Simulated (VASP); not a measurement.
# NbGa3 (I4/mmm) in VASP: further runs

The runs below take NbGa3 through single point, with PBEsol.

Everything below comes from runs of VASP 6.6.1. Logs are shortened: lines on timing, memory, paths and dates and some standing lists are left out, and cuts for length are marked.

### Step 1. Starting point

Symmetry: I4/mmm, No. 139, tetragonal system. Conventional cell: a = 3.793 Å, b = 3.793 Å, c = 8.705 Å, α = 90.00°, β = 90.00°, γ = 90.00°. Around Nb (site symmetry 4/mmm) lie 12 Ga at 2.68 to 2.89 Å. Around Ga (site symmetry 4/mmm) lie 4 Nb at 2.68 Å and 8 Ga at 2.89 Å. Ga (site symmetry -4m2) is surrounded by 8 Ga at 2.68 to 2.89 Å and 4 Nb at 2.89 Å.

### Step 2. Single point, PBEsol

File INCAR:

```
PREC = Accurate
ENCUT = 300
EDIFF = 1E-7
ISMEAR = 0
SIGMA = 0.1
LREAL = F
LASPH = T
NELM = 60
ALGO = Normal
ISIF = 2
LWAVE = F
LCHARG = F
GGA = PS
```

File KPOINTS:

```
Automatic mesh
0
Gamma
  12 12 12
```

File POSCAR:

```
NbGa3
1.0
   -1.8965000000      1.8965000000      4.3524500000
    1.8965000000     -1.8965000000      4.3524500000
    1.8965000000      1.8965000000     -4.3524500000
Nb Ga
1 3
Direct
    0.0000000000      0.0000000000      0.0000000000
    0.5000000000      0.5000000000      0.0000000000
    0.7500000000      0.2500000000      0.5000000000
    0.2500000000      0.7500000000      0.5000000000
```

Potentials or basis: VASP PAW PBE potentials, release 64 (Nb_sv, Ga_d).

Run with:

```bash
$ cat potpaw_PBE.64/Nb_sv/POTCAR potpaw_PBE.64/Ga_d/POTCAR > POTCAR
$ mpirun -np 1 vasp_std > vasp.out
```

OUTCAR:

```text
PREC = Accurate
   ENCUT = 300
   EDIFF = 1E-7
   ISMEAR = 0
   LREAL = F
   LASPH = T
   NELM = 60
   ISIF = 2
   GGA = PS

 ion  position               nearest neighbor table
   1  0.000  0.000  0.000-   2 2.68   2 2.68   2 2.68   2 2.68   4 2.89   3 2.89   4 2.89   4 2.89
                             3 2.89   3 2.89   4 2.89   3 2.89
   2  0.500  0.500  0.000-   1 2.68   1 2.68   1 2.68   1 2.68   4 2.89   3 2.89   4 2.89   3 2.89
                             4 2.89   4 2.89   3 2.89   3 2.89
   3  0.750  0.250  0.500-   4 2.68   4 2.68   4 2.68   4 2.68   2 2.89   1 2.89   2 2.89   1 2.89
                             2 2.89   2 2.89   1 2.89   1 2.89
   4  0.250  0.750  0.500-   3 2.68   3 2.68   3 2.68   3 2.68   2 2.89   1 2.89   2 2.89   2 2.89
                             1 2.89   1 2.89   2 2.89   1 2.89

  LATTYP: Found a body centered tetragonal cell.
 ALAT       =     3.7930000000
 C/A-ratio  =     2.2949907725

  Lattice vectors:

 A1 = (  -1.8965000000,   1.8965000000,   4.3524500000)
 A2 = (   1.8965000000,  -1.8965000000,   4.3524500000)
 A3 = (   1.8965000000,   1.8965000000,  -4.3524500000)

Analysis of symmetry for initial positions (statically):
=====================================================================
 Subroutine PRICEL returns:
 Original cell was already a primitive cell.

 Routine SETGRP: Setting up the symmetry group for a
 body centered tetragonal supercell.

 Subroutine GETGRP returns: Found 16 space group operations
 (whereof 16 operations were pure point group operations)
 out of a pool of 16 trial point group operations.

The static configuration has the point symmetry D_4h.

Analysis of symmetry for dynamics (positions and initial velocities):
=====================================================================
 Subroutine PRICEL returns:
 Original cell was already a primitive cell.

 Routine SETGRP: Setting up the symmetry group for a
 body centered tetragonal supercell.

 Subroutine GETGRP returns: Found 16 space group operations
 (whereof 16 operations were pure point group operations)
 out of a pool of 16 trial point group operations.

The dynamic configuration has the point symmetry D_4h.

 Subroutine INISYM returns: Found 16 space group operations
 (whereof 16 operations are pure point group operations),
 and found     1 'primitive' translations

----------------------------------------------------------------------------------------

                                     Primitive cell

  volume of cell :      62.6180

  direct lattice vectors                    reciprocal lattice vectors
    -1.896500000  1.896500000  4.352450000     0.000000000  0.263643554  0.114877827
     1.896500000 -1.896500000  4.352450000     0.263643554  0.000000000  0.114877827
     1.896500000  1.896500000 -4.352450000     0.263643554  0.263643554  0.000000000

  length of vectors
     5.112459829  5.112459829  5.112459829     0.287584490  0.287584490  0.372848290

  position of ions in fractional coordinates (direct lattice)
     0.000000000  0.000000000  0.000000000
     0.500000000  0.500000000  0.000000000
     0.750000000  0.250000000  0.500000000
     0.250000000  0.750000000  0.500000000

  ion indices of the primitive-cell ions
   primitive index   ion index
                 1           1
                 2           2
                 3           3
                 4           4

----------------------------------------------------------------------------------------

 KPOINTS: Automatic mesh

Automatic generation of k-mesh.
 Grid dimensions read from file:
 generate k-points for:   12   12   12

 Generating k-lattice:

  Cartesian coordinates                     Fractional coordinates (reciprocal lattice)
     0.000000000  0.021970296  0.009573152     0.083333333  0.000000000  0.000000000
     0.021970296  0.000000000  0.009573152     0.000000000  0.083333333  0.000000000
     0.021970296  0.021970296  0.000000000     0.000000000  0.000000000  0.083333333

  Length of vectors
     0.023965374  0.023965374  0.031070691

  Shift w.r.t. Gamma in fractional coordinates (k-lattice)
     0.000000000  0.000000000  0.000000000

 Subroutine IBZKPT returns following result:
 ===========================================

 Found    163 irreducible k-points:

 Following reciprocal coordinates:
            Coordinates               Weight
  0.000000  0.000000  0.000000      1.000000
  0.083333 -0.000000  0.000000      8.000000
  0.166667 -0.000000  0.000000      8.000000
  0.250000 -0.000000  0.000000      8.000000
  0.333333 -0.000000  0.000000      8.000000
  0.416667 -0.000000  0.000000      8.000000
[... 16 lines left out ...]
  0.500000  0.166667  0.000000     16.000000
 -0.416667  0.166667 -0.000000     16.000000
 [... further k-points ...]
   k-points           NKPTS =    163   k-points in BZ     NKDIM =    163   number of bands    NBANDS=     31
   number of dos      NEDOS =    301   number of ions     NIONS =      4
   total plane-waves  NPLWV =  27000
   dimension x,y,z NGX =    30 NGY =   30 NGZ =   30
   dimension x,y,z NGXF=    60 NGYF=   60 NGZF=   60
   ions per type =               1   3
   NGX,Y,Z   is equivalent  to a cutoff of   9.76,  9.76,  9.76 a.u.
   NGXF,Y,Z  is equivalent  to a cutoff of  19.51, 19.51, 19.51 a.u.
 SYSTEM =  unknown system
   PREC   = accura    normal or accurate (medium, high low for compatibility)
   ISTART =      0    job   : 0-new  1-cont  2-samecut
   ICHARG =      2    charge: 1-file 2-atom 10-const
   ISPIN  =      1    spin polarized calculation?
   LNONCOLLINEAR =      F non collinear calculations
   LSORBIT =      F    spin-orbit coupling
   LASPH  =      T    aspherical Exc in radial PAW
   ENCUT  =  300.0 eV  22.05 Ry    4.70 a.u.   7.22  7.22  7.22*2*pi/ulx,y,z
   NELM   =     60;   NELMIN=  2; NELMDL= -5     # of ELM steps
   EDIFF  = 0.1E-06   stopping-criterion for ELM
   LREAL  =      F    real-space projection
   EDIFFG = 0.1E-05   stopping-criterion for IOM
   NSW    =      0    number of steps for IOM
   IBRION =     -1    ionic relax: 0-MD 1-quasi-New 2-CG
   NFREE  =      0    steps in history (QN), initial steepest desc. (CG)
   ISIF   =      2    stress and relaxation
   ISYM   =      2    0-nonsym 1-usesym 2-fastsym
   POTIM  = 0.5000    time-step for ionic-motion
   TEBEG  =    0.0;   TEEND  =   0.0 temperature during run
   PSTRESS=    0.0 pullay stress
   NELECT =      52.0000    total number of electrons
   NUPDOWN=      -1.0000    fix difference up-down
   EMIN   =  10.00;   EMAX   =-10.00  energy-range for DOS
   EFERMI =   0.00;   METHOD = LEGACY
   ISMEAR =     0;   SIGMA  =   0.10  broadening in eV -4-tet -1-fermi 0-gaus
   EFERMI_NEDOS =   21; number of points for ismear=-14 and -15
   IALGO  =     38    algorithm
   IMIX   =      4    mixing-type and parameters
     AMIX     =   0.40;   BMIX     =  1.00
     AMIX_MAG =   1.60;   BMIX_MAG =  1.00
  volume/ion in A,a.u.               =      15.65       105.64
  Fermi-wavevector in a.u.,A,eV,Ry     =   1.538779  2.907870 32.216411  2.367839
  Thomas-Fermi vector in A             =   2.645099
   LORBIT       =      0    0 simple, 1 ext, 2 COOP (PROOUT), +10 PAW based schemes
   GGA     = PS    functional components
   LHFCALC =     F    Hartree Fock is set to
   AEXX    =    0.0000 exact exchange contribution
   IVDW    =     0    specifies the selected vdW correction
   LEPSILON=     F    determine dielectric tensor
   LRPA    =     F    only Hartree local field effects (RPA)
 non-spin polarized calculation
 Gauss-broadening in eV      SIGMA  =   0.10
  energy-cutoff  :      300.00
  volume of cell :       62.62
 maximum number of plane-waves:       755
 NGX is ok and might be reduce to    30
   NGX = 15   NGY = 15   NGZ = 15

 number of electron      51.9999994 magnetization

 Free energy of the ion-electron system (eV)
  ---------------------------------------------------
  ext. energy  EPLUGINS =         0.00000000
  ---------------------------------------------------
  free energy    TOTEN  =       -22.45486353 eV

  energy without entropy =      -22.45091809  energy(sigma->0) =      -22.45289081

 E-fermi :   9.0747     XC(G=0): -12.4702

 val. band max:        9.0691733836   @ k =  -0.2500  -0.3333   0.2500
 cond. band min:       9.0975344385   @ k =  -0.4167  -0.4167   0.2500
 fundamental gap:      0.0283610550
 Fermi energy:         9.0746881390

 k-point     1 :       0.0000    0.0000    0.0000
  band No.  band energies     occupation
      1     -45.8931      2.00000
      2     -22.1020      2.00000
      3     -22.1020      2.00000
      4     -21.9385      2.00000
      5      -6.3746      2.00000
      6      -6.2599      2.00000
[... 23 lines left out ...]
     30      12.6919      0.00000
     31      12.6946      0.00000

 k-point     2 :       0.0833   -0.0000    0.0000
  band No.  band energies     occupation
      1     -45.8929      2.00000
      2     -22.1077      2.00000
      3     -22.1019      2.00000
      4     -21.9383      2.00000
      5      -6.3638      2.00000
      6      -6.2569      2.00000
[... 23 lines left out ...]
     30      11.8984      0.00000
     31      12.8246      0.00000

 k-point     3 :       0.1667   -0.0000    0.0000
  band No.  band energies     occupation
      1     -45.8923      2.00000
      2     -22.1227      2.00000
      3     -22.1018      2.00000
      4     -21.9377      2.00000
      5      -6.3318      2.00000
      6      -6.2485      2.00000
[... 23 lines left out ...]
     30      12.0831      0.00000
     31      12.9551      0.00000

 k-point     4 :       0.2500   -0.0000    0.0000
  band No.  band energies     occupation
      1     -45.8914      2.00000
      2     -22.1427      2.00000
      3     -22.1012      2.00000
      4     -21.9368      2.00000
      5      -6.2812      2.00000
      6      -6.2388      2.00000
[... 635 lines left out ...]
     30      12.4482      0.00000
     31      13.5485      0.00000

 k-point    23 :       0.5000    0.1667    0.0000
  band No.  band energies     occupation
      1     -45.8888      2.00000
      2     -22.1787      2.00000
      3     -22.1168      2.00000
      4     -21.9329      2.00000
      5      -6.2105      2.00000
      6      -6.2058      2.00000
[... 23 lines left out ...]
     30      12.2939      0.00000
     31      13.0109      0.00000

 k-point    24 :      -0.4167    0.1667   -0.0000
  band No.  band energies     occupation
      1     -45.8890      2.00000
      2     -22.1736      2.00000
      3     -22.1172      2.00000
      4     -21.9328      2.00000
      5      -6.2204      2.00000
      6      -6.1935      2.00000
[... 23 lines left out ...]
     30      12.1342      0.00000
     31      12.7843      0.00000

 [... further k-points ...]

------------------------ aborting loop because EDIFF is reached ----------------------------------------

  FORCE on cell =-STRESS in cart. coord.  units (eV):
  Direction    XX          YY          ZZ          XY          YZ          ZX
  --------------------------------------------------------------------------------------
  -------------------------------------------------------------------------------------
  Total       -0.9190142     -0.9190142     -0.7034741      0.0000000      0.0000000      0.0000000
  in kB      -23.5143699    -23.5143699    -17.9994485      0.0000000      0.0000000      0.0000000
  external PRESSURE =     -21.6760628 kB  Pullay stress =       0.0000000 kB

 VOLUME and BASIS-vectors are now :
 -----------------------------------------------------------------------------
  energy-cutoff  :      300.00
  volume of cell :       62.62
      direct lattice vectors                 reciprocal lattice vectors
    -1.896500000  1.896500000  4.352450000     0.000000000  0.263643554  0.114877827
     1.896500000 -1.896500000  4.352450000     0.263643554  0.000000000  0.114877827
     1.896500000  1.896500000 -4.352450000     0.263643554  0.263643554  0.000000000

 POSITION                                       TOTAL-FORCE (eV/Angst)
 -----------------------------------------------------------------------------------
      0.00000      0.00000      0.00000        -0.000000      0.000000      0.000000
      0.00000      0.00000      4.35245        -0.000000      0.000000      0.000000
     -0.00000      1.89650      2.17623         0.000000     -0.000000     -0.000000
      1.89650     -0.00000      2.17623        -0.000000      0.000000     -0.000000
 -----------------------------------------------------------------------------------
    total drift:                                0.000000     -0.000000      0.000000

  FREE ENERGIE OF THE ION-ELECTRON SYSTEM (eV)
  ---------------------------------------------------
  free  energy   TOTEN  =       -22.4548635294 eV

  energy  without entropy=      -22.4509180888  energy(sigma->0) =      -22.45289081
```

Wall time 1.8 min (1 thread of Intel Xeon 6975P-C (Granite Rapids), shared host); peak memory 0.25 GiB.

What came out:

* Free energy: -22.4549 eV
* Band gap on the k mesh: none (metal or under the smearing width)

Caveat: the cutoff is under 1.25 times the usual one of these potentials, so pressure, stress and relaxed cells hold a basis-set (Pulay) error; the PAW data sets were made with another functional, which shifts forces and pressure a little.

### Step 3. Single point, PBEsol

Changes to INCAR since step 2:

```diff
@@ -1,3 +1,3 @@
 PREC = Accurate
-ENCUT = 300
+ENCUT = 350
 EDIFF = 1E-7
```

KPOINTS is that of step 2.

POSCAR is that of step 2.

Potentials or basis: VASP PAW PBE potentials, release 64 (Nb_sv, Ga_d).

Run with:

```bash
$ cat potpaw_PBE.64/Nb_sv/POTCAR potpaw_PBE.64/Ga_d/POTCAR > POTCAR
$ mpirun -np 1 vasp_std > vasp.out
```

Wall time 84 s (1 thread of Intel Xeon 6975P-C (Granite Rapids), shared host); peak memory 0.28 GiB.

Results (log left out):

- Free energy: -22.4496 eV
- Pressure: -2.2 GPa
- Band gap on the k mesh: none (metal or under the smearing width)

Stress tensor (GPa, compression positive):
```
-2.39  0.00  0.00
 0.00 -2.39  0.00
 0.00  0.00 -1.83
```

Levels at points of the mesh, in eV from the Fermi level:
| k point | band 22 | band 23 | band 24 | band 25 | band 26 | band 27 | band 28 | band 29 | band 30 | band 31 |
| --- | --- | --- | --- | --- | --- | --- | --- | --- | --- | --- |
| (0.00, 0.00, 0.00) | -3.52 | -2.68 | -2.35 | -2.35 | -0.27 | 0.37 | 1.69 | 1.69 | 3.61 | 3.62 |
| (0.50, 0.00, 0.00) | -4.86 | -4.42 | -2.52 | -1.49 | -0.45 | 1.18 | 2.30 | 2.46 | 2.75 | 3.89 |
| (0.50, 0.50, 0.00) | -6.17 | -4.56 | -3.34 | -3.21 | -2.33 | 1.39 | 1.78 | 2.10 | 2.86 | 3.13 |
| (0.50, 0.50, 0.50) | -3.43 | -1.62 | -1.62 | -1.09 | 0.06 | 0.06 | 0.40 | 3.04 | 4.26 | 4.66 |

Caveat: the cutoff is under 1.25 times the usual one of these potentials, so pressure, stress and relaxed cells hold a basis-set (Pulay) error; the PAW data sets were made with another functional, which shifts forces and pressure a little.

### Step 4. Single point, PBEsol

Changes to INCAR since step 3:

```diff
@@ -1,3 +1,3 @@
 PREC = Accurate
-ENCUT = 350
+ENCUT = 400
 EDIFF = 1E-7
```

KPOINTS is that of step 3.

POSCAR is that of step 3.

Run with:

```bash
$ cat potpaw_PBE.64/Nb_sv/POTCAR potpaw_PBE.64/Ga_d/POTCAR > POTCAR
$ mpirun -np 1 vasp_std > vasp.out
```

It took 2.2 min on 1 thread of Intel Xeon 6975P-C (Granite Rapids), shared host; peak memory 0.33 GiB.

Results (log left out):

```
Free energy            : -22.4485 eV
Pressure               : -2.3 GPa
Band gap on the k mesh : none (metal or under the smearing width)
```

Stress tensor (GPa, compression positive):
```
-2.46  0.00  0.00
 0.00 -2.46  0.00
 0.00  0.00 -1.92
```

Levels at points of the mesh, in eV from the Fermi level:
| k point | band 24 | band 25 | band 26 | band 27 | band 28 | band 29 |
| --- | --- | --- | --- | --- | --- | --- |
| (0.00, 0.00, 0.00) | -2.35 | -2.35 | -0.27 | 0.37 | 1.69 | 1.69 |
| (0.50, 0.00, 0.00) | -2.52 | -1.49 | -0.45 | 1.18 | 2.30 | 2.46 |
| (0.50, 0.50, 0.00) | -3.34 | -3.21 | -2.33 | 1.39 | 1.78 | 2.10 |
| (0.50, 0.50, 0.50) | -1.62 | -1.10 | 0.06 | 0.06 | 0.40 | 3.04 |

Caveat: the PAW data sets were made with another functional, which shifts forces and pressure a little.

(Continued in part 2 of 2.)
